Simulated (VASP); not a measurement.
Runs of VASP 6.6.1 on LaP. It takes space group Fm-3m (No. 225, cubic). Conventional cell: a = 5.979 Å, b = 5.979 Å, c = 5.979 Å, α = 90.00°, β = 90.00°, γ = 90.00°. Around La (site symmetry m-3m) lie 6 P at 2.99 Å. Around P (site symmetry m-3m) lie 6 La at 2.99 Å. 

| task | cell | k mesh | cutoff (eV) | smearing | gap on the mesh (eV) | pressure (GPa) | relaxed volume (Å³/atom) |
| --- | --- | --- | --- | --- | --- | --- | --- |
| single point | cell and atoms relaxed tightly for response | 12 × 12 × 12 | 520 | fermi-dirac 0.15 eV | none | -0.1 | - |
| single point | Fm-3m, 26.71 Å³/atom | 12 × 12 × 12 | 520 | gaussian 0.1 eV | none | -0.1 | - |
| relaxation of cell and atoms | relaxed from: cell and atoms relaxed tightly for response | 12 × 12 × 12 | 600 | fermi-dirac 0.15 eV | none | 0.0 | (a) |
| single point | Fm-3m, 27.34 Å³/atom | 6 × 6 × 6 | 520 | gaussian 0.1 eV | none | -1.7 | - |
| relaxation of cell and atoms | relaxed | 12 × 12 × 12 | 600 | gaussian 0.1 eV | none | 0.0 | 26.70 |

Alike in all rows: level PBEsol; potentials or basis VASP PAW PBE potentials, release 64 (La, P); no spin polarisation.

Task: Estimate the missing entries.

Result: (a) 26.67.

Caveats: the PAW data sets were made with another functional, which shifts forces and pressure a little.

A k mesh can miss the band edges, and the runs leave out spin-orbit coupling on La.

A gap of «none» marks a metal or a gap under the smearing width.

Wall times with 2 atoms in the input: PBEsol single point (3 runs), 20 to 79 s each; PBEsol cell relaxation (2 runs), 2.9 to 3 min each. They ran on one MPI rank of Intel Xeon Platinum 8488C (Sapphire Rapids). Launch command: `mpirun -np 1 vasp_std > vasp.out`. This isn't a like-for-like benchmark. The hosts were shared with other jobs, which can slow a run.
